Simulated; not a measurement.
Calculated ¹¹⁹Sn Mössbauer parameters for K2SnH6O6

Cell: a computed structure from the Materials Project (it need not be an observed phase), atoms as given.

Space group R-3:H (No. 148); a = 6.6802, c = 12.6936 Å, γ = 120.00°.

```csv
site,Wyckoff,site symmetry,x,y,z
K,6c,3.,0.0000,0.0000,0.2908
Sn,3a,-3.,0.0000,0.0000,0.0000
H,18f,1,0.3399,0.2295,0.4710
O,18f,1,0.3743,0.1278,0.4272
```

One atom of each set is listed; the run and its k-mesh use a cell of 15 atoms with edges of 5.73, 5.73, 5.73 Å.

Method: Kohn–Sham DFT, r2SCAN, plane waves and PAW, scalar-relativistic, 500 eV cutoff, Γ-centred 4×4×4 k-points, Fermi–Dirac smearing 0.02 eV.

Isomer shifts (against SnO₂) follow from the electron density at the nucleus, δ = α(ρ − ρ₀), with α = 0.093 mm s⁻¹ a₀³ and ρ₀ = 183072.84 a₀⁻³ from a line fitted to 8 measured compounds at this level of theory (rms miss 0.14 mm/s). ΔE_Q = ½eQV_zz(1 + η²/3)^½ with Q = -0.132 b for the 23.9 keV state.

**Question.** Where do the absorption lines lie?

**Answer.** Sn (1 atom a cell): δ = 0.13, |ΔE_Q| = 0.17 mm/s, a doublet too narrow to resolve, seen as one line at 0.13 mm/s.

The largest force is 0.5 eV/Å, so the atoms aren't at the calculated equilibrium and relaxing them would move these values. Without spin–orbit coupling (the program notes it for Sn) the gradients can shift by some per cent, and by up to a factor of two, as the program warns. With these PAW files V_zz is typically within 2 to 3 % of all-electron values, but misses above 10 % occur on Sn.

The run behind this (15 atoms in its input) took 17 s of wall time on one thread of Intel Xeon Platinum 8488C (Sapphire Rapids). The command was `dft run input.yaml --threads 1 --pin off --max-ram 2560MiB --backend cpu --events-out ev --progress --plain --runs-dir out`. The host was shared with other jobs. The program was a development build.
